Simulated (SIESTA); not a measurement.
The system is Ge2Mo.

```
CELL_PARAMETERS angstrom
-1.66010 1.66010 4.09319
1.66010 -1.66010 4.09319
1.66010 1.66010 -4.09319
ATOMIC_POSITIONS crystal
Mo 0.00000 0.00000 0.00000
Ge 0.33833 0.33833 0.00000
Ge 0.66167 0.66167 0.00000
```

The cell comes from a database or a generator and needn't be the stable form of this composition.

```yaml
Program: SIESTA 5.4.2
Task: single point
Functional: PBEsol
Potentials_or_basis: PseudoDojo 0.4 standard (PBEsol files)
Basis: DZP (energy shift 0.003 Ry; two zetas on semicore shells)
Grid_cutoff: 800 Ry
Energy_shift: 0.003 Ry
k_mesh: 11 × 11 × 11
Occupations: fermi-dirac, width 0.05 eV
Spin: no spin polarisation
```

On this cell: pressure 0.2 GPa; largest force 0.206 eV/Å; band gap on the k mesh none (metal or under the smearing width).

The same run follows on a disturbed copy (atoms moved at random, drawn with an rms of 0.05 Å):

```
CELL_PARAMETERS angstrom
-1.66010 1.66010 4.09319
1.66010 -1.66010 4.09319
1.66010 1.66010 -4.09319
ATOMIC_POSITIONS crystal
Mo 0.01634 0.99462 0.00767
Ge 0.33169 0.32600 0.98236
Ge 0.66364 0.66549 0.00999
```

**Question.** What does the disturbed cell give?

**Answer.** The energy (extrapolated to zero smearing) moves by +10.1 meV/atom; pressure 0.9 GPa; largest force 0.590 eV/Å; band gap on the k mesh none (metal or under the smearing width).

Forces in eV/Å, atoms in the order of the input:
```
Mo   0.139 -0.436 -0.222
Ge   0.255  0.387 -0.215
Ge  -0.394  0.049  0.437
```

Stress tensor (GPa, compression positive):
```
-0.27 -0.02 -0.24
-0.02 -0.33  0.04
-0.24  0.04  3.26
```

Caveats: the basis of atomic orbitals isn't converged, which shifts pressures, moduli and gaps.

Run times: of two timed runs behind this (PBEsol single point; inputs of 3 atoms), the shorter needed 3.5 min of wall time and the longer 3.8 min, on one thread of Arm Neoverse V2. Launch command: `siesta < Ge2Mo.fdf > Ge2Mo.out 2>&1`. The hosts were shared with other jobs.
